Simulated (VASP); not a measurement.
SrTe under changes of volume

One of the cells (34.840 Å³/atom); the others are scaled copies at fixed shape and fractional positions:

```
CELL_PARAMETERS angstrom
4.11499 0.00000 0.00000
0.00000 4.11499 0.00000
0.00000 0.00000 4.11499
ATOMIC_POSITIONS crystal
Te 0.50000 0.50000 0.50000
Sr 0.00000 0.00000 0.00000
```

The cell comes from a database or a generator and needn't be the stable form of this composition.

* Program: VASP 6.6.1
* Functional: PBE
* Potentials or basis: VASP PAW PBE potentials, release 64 (Te, Sr_sv)
* Cutoff: 520 eV
* k mesh: 7 × 7 × 7
* Occupations: fermi-dirac, width 0.05 eV
* Spin: no spin polarisation

| volume (Å³/atom) | energy over the lowest point (meV/atom) | pressure (GPa) | gap on the mesh (eV) |
| --- | --- | --- | --- |
| 32.107 | ? | ? | ? |
| 32.790 | 5.80 | 1.6 | 0.82 |
| 33.474 | 0.59 | 0.8 | 0.84 |
| 34.840 | 0.00 | -0.6 | 0.89 |
| 35.523 | 3.98 | -1.2 | 0.91 |
| 36.206 | 10.43 | -1.8 | 0.93 |

Problem. What does the run at 32.107 Å³/atom give?

Solution. Energy over the lowest point 14.77 meV/atom; pressure 2.6 GPa; gap on the mesh 0.79 eV.

Worked out: A Birch-Murnaghan fit of order 3 (a polynomial in V^(-2/3)) to the other rows has its minimum at 34.21 Å³/atom with B0 = V·E''(V) = 35 GPa and B' = 4.2. It gives 14.76 meV/atom at 32.107 Å³/atom, against the run's 14.77, and -dE/dV = 2.6 GPa, against 2.6. A straight line through the other rows of the gap, of slope 1.13 eV per unit of ln V (its deformation potential), extrapolates to 0.80 eV, against the run's 0.79.

Energies are extrapolated to zero smearing.

Caveats: spin-orbit coupling is left out, which moves the levels of the heavy elements; an odd mesh through Γ misses points on the zone boundary, where band edges often lie.

Time and hardware: 6 timed runs behind this (PBE equation of state; inputs of 2 atoms) took 15 to 20 s of wall time each (median 16 s), on one MPI rank of Intel Xeon Platinum 8488C (Sapphire Rapids). Launch command: `mpirun -np 1 vasp_std > vasp.out`. The hosts were shared, so the times are rough.
